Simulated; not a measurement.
Crystal: SmSb.

```xyz
2
Lattice="0.0000 3.1340 3.1340 3.1340 0.0000 3.1340 3.1340 3.1340 0.0000" Properties=species:S:1:pos:R:3 pbc="T T T"
Sm    3.1340    3.1340    3.1340
Sb    0.0000    0.0000    0.0000
```

Alike in all runs: program unnamed; functional PBE; potentials or basis built-in PAW; cutoff 420 eV (not typed: the program's choice for these potentials); k mesh 7 × 7 × 7; occupations fermi-dirac, width 0.05 eV.

Starts and where they ended:

```csv
start,free energy over the lowest (meV/atom),net moment (μB),site or absolute moments (μB),gap
no spin polarisation,2274.4,-,-,none (metal or under the smearing width)
"collinear spin, random start of up to 2.84 μB",0.0,-5.35,Sm -5.42; Sb +0.11,none (metal or under the smearing width)
"collinear spin, ferromagnetic start of up to 5 μB",0.0,5.35,Sm +5.42; Sb -0.11,none (metal or under the smearing width)
```

Allowing spin polarisation gains 2274 meV/atom. A still lower state may exist.

Caveats: without U or exact exchange the f levels are misplaced, which can close gaps and shift moments and volumes; the magnetic or orbital state may not be the lowest (some runs); spin-orbit coupling is left out, which moves the levels of the heavy elements (some runs).

Run times: 3 timed runs behind this (PBE single point; inputs of 2 atoms) took 16 to 79 s of wall time each, on 2 threads of AMD EPYC 7R43 (Zen 3). Launch command: `dft run input.yaml --threads 2 --pin off --max-ram 5632MiB --backend cpu --events-out ev --progress --plain --runs-dir out`. The hosts were shared, so the times are rough. The program was a development build.
